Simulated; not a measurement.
ZrB:

```
Zr B
1.0
     0.00000    2.32500    2.32500
     2.32500    0.00000    2.32500
     2.32500    2.32500    0.00000
Zr B
1 1
Direct
  0.00000 0.00000 0.00000
  0.50000 0.50000 0.50000
```

Base run:

```yaml
Program: an electronic-structure code
Functional: PBE
Potentials_or_basis: all-electron LAPW, scalar-relativistic
Cutoff: 245 eV (chosen from the basis error)
Basis_error_allowed: 0.001 eV/atom
k_mesh: 10 × 10 × 10
Occupations: fermi-dirac, width 0.05 eV
Spin: no spin polarisation
```

Its results: pressure 34.7 GPa.

The run is repeated on the same cell with these changes: functional from PBE to LDA. What comes out?

Pressure 25.1 GPa.

LDA binds more tightly than PBE, so the same cell stands under less pressure.

Caveats: the pressure on the cell as given is tens of GPa (some runs).

Wall-clock times with 2 atoms in the input: PBE band structure, 11 s; LDA band structure, 12 s. They ran on one thread of Arm Neoverse V1. Each time covers all that its run computed. The hosts were shared, and the program was a development build.
